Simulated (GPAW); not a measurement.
Wanted: an ASE script for a GPAW 26.7.0 run.

```
Task                : single point
Functional          : PBE
Potentials or basis : GPAW PAW data sets (gpaw-data 1.2.1)
Cutoff              : 600 eV
Basis               : pw
k mesh              : 8 × 8 × 7
Occupations         : fermi-dirac, width 0.05 eV
Spin                : no spin polarisation
Maxiter             : 120
Convergence         : default
```

The structure of NbB2 lies in NbB2.xyz:

```xyz
3
Lattice="3.0860000000 0.0000000000 0.0000000000 -1.5430000000 2.6725543961 0.0000000000 0.0000000000 0.0000000000 3.3060000000" Properties=species:S:1:pos:R:3 pbc="T T T"
Nb     0.0000000000      0.0000000000      0.0000000000
B      1.5430000002      0.8908514653      1.6530000000
B     -0.0000000002      1.7817029308      1.6530000000
```

These files were run (other wordings do the same):

run.py

```python
from ase.dft.bandgap import bandgap
from ase.io import read, write
from ase.units import GPa
from gpaw import GPAW, PW

atoms = read('NbB2.xyz')

calc = GPAW(mode=PW(600),
            xc='PBE',
            kpts={'size': (8, 8, 7), 'gamma': True},
            occupations={'name': 'fermi-dirac', 'width': 0.05},
            nbands=21,
            maxiter=120,
            txt='gpaw.txt')
atoms.calc = calc
energy = atoms.get_potential_energy()
forces = atoms.get_forces()
stress = atoms.get_stress()
calc.write('gs.gpw')
write('result.traj', atoms)
print(f'Energy: {energy:.6f} eV')
print('Forces (eV/A):')
print(forces.round(4))
print('Stress (GPa):', (stress / GPa).round(3))
print('Fermi level:', round(calc.get_fermi_level(), 4), 'eV')
print(f'Gap: {bandgap(calc)[0]:.4f} eV, direct: {bandgap(calc, direct=True)[0]:.4f} eV')
```

Potentials or basis: GPAW PAW data sets (gpaw-data 1.2.1), pw.

Command:

```sh
$ OMP_NUM_THREADS=1 python run.py
```

It gave:

```json
{
 "Pressure": "5.2 GPa",
 "Band gap on the k mesh": "none (metal or under the smearing width)"
}
```

Caveat: the cutoff is short for stress and forces, so pressures can be off by a GPa or more.

Run time: 20 s on 1 thread of Intel(R) Xeon(R) Platinum 8259CL CPU @ 2.50GHz (Skylake/Cascade Lake), with other jobs on the host, peak memory 0.16 GiB.
